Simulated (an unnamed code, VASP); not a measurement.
**Fe in VASP and in the unnamed code**

```xyz
2
Lattice="2.3845 0.0000 0.0000 -1.1922 2.0650 0.0000 0.0000 0.0000 3.7635" Properties=species:S:1:pos:R:3 pbc="T T T"
Fe    0.0000    1.3767    0.9409
Fe    1.1922    0.6883    2.8226
```

Change from the starting cell: volume scaled by 0.94, PAW files.

Alike in both runs: task electric field gradients; functional PBE; k mesh 17 × 17 × 10; occupations fermi-dirac, width 0.08 eV; no spin polarisation.

|  | VASP | unnamed code |
| --- | --- | --- |
| version | VASP 6.6.1 | unnamed code |
| potentials or method | VASP PAW PBE potentials, release 64 (Fe) | PAW with the unnamed code's default frozen-core files, scalar-relativistic |
| plane-wave cutoff (eV) | 520 | 420 |
| valence electrons in the cell | 16 | 32 |

|  | VASP | unnamed code | unnamed code less VASP |
| --- | --- | --- | --- |
| pressure (GPa) | 33.9 | 34.9 | +1.08 |
| largest component of the traceless stress (GPa) | 1.46 | 1.65 | +0.196 |
| Vzz of the field gradient on the site that differs most (V/Å²) | -8.8 | -4.1 | +4.70 |

The functional is the same, so the differences come from potentials, cutoffs and numerics. The two sets of potentials don't hold the same shells in valence.

Caveats: so large a pressure means that the cell lies far from this level's equilibrium, or that cutoff or potentials fall short (VASP); the run has no spin polarisation. Spin polarisation is off, so any magnetic state and its effect on volume and gap are missing.

Cost of the runs:

|  | VASP | unnamed code |
| --- | --- | --- |
| wall time | not given | 6.8 s |
| run on | 1 core | 1 thread |
| processor | Intel Xeon Platinum 8488C (Sapphire Rapids) | Arm Neoverse V1 |
| launch command | `mpirun -np 1 vasp_std > vasp.out` | `dft run input.yaml --threads 1 --pin off --max-ram 3072MiB --backend cpu --events-out ev --progress --plain --runs-dir out` |

Each run was timed once on a shared host, so it is rough. A time includes anything else that the run computed. The unnamed code was a development build. These times show the scale of the cost.
